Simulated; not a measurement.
# Zr2CN: the effect of Hubbard term

Zr2CN:

```xyz
4
Lattice="1.6450 0.9497 5.3726 -1.6450 0.9497 5.3726 0.0000 -1.8995 5.3726" Properties=species:S:1:pos:R:3 pbc="T T T"
Zr    0.0000    0.0000    4.0445
Zr    0.0000    0.0000   12.0734
N     0.0000    0.0000    8.0589
C     0.0000    0.0000    0.0000
```

The cell comes from a database or a generator and needn't be the stable form of this composition.

Alike in all runs:

| Item | Value |
| --- | --- |
| Program | unnamed code |
| Task | band structure |
| Functional | PBEsol |
| Potentials or basis | built-in PAW |
| Cutoff | 420 eV (not typed: the program's choice for these potentials) |
| k mesh | 9 × 9 × 9 |
| Occupations | fermi-dirac, width 0.05 eV |
| Spin | no spin polarisation |
| Path | [["G", "L", "B1"], ["B", "Z", "G", "X"], ["Q", "F", "P1", "Z"], ["L", "P"]] |
| Points for each segment of the path | 14 |
| Hubbard projectors | ortho-atomic (the default) |
| Double counting | fll (the default) |

```csv
Hubbard term,pressure (GPa)
none,-5.9
Zr d U = 1 eV,-4.7
Zr d U = 2 eV,-3.5
Zr d U = 3 eV,-2.2
Zr d U = 4 eV,-0.8
Zr d U = 5 eV,0.6
Zr d U = 6 eV,?
Zr d U = 8 eV,5.4
```

Question: What does the run with Hubbard term Zr d U = 6 eV give?

Answer: Pressure 2.1 GPa.

Worked out: A parabola through the other rows of the pressure, of slope 1.55 GPa per eV there, gives 2.1 GPa, against the run's 2.1.

Caveats: the PAW data sets come from PBE, with cores solved anew for the run's functional, which leaves a small shift of forces and pressure; U without spin polarisation on a metal has little footing (some runs).

Wall time of the runs with 4 atoms in the input: PBEsol band structure, 3 s; PBEsol+U band structure (7 runs), 3.7 to 4.3 s each. They ran on 2 threads of Intel Xeon 6975P-C (Granite Rapids). Launch command: `dft run input.yaml --threads 2 --pin off --max-ram 5632MiB --backend cpu --events-out ev --progress --plain --runs-dir out`. The times give a sense of scale, and aren't a controlled comparison. The hosts were shared, and the program was a development build.
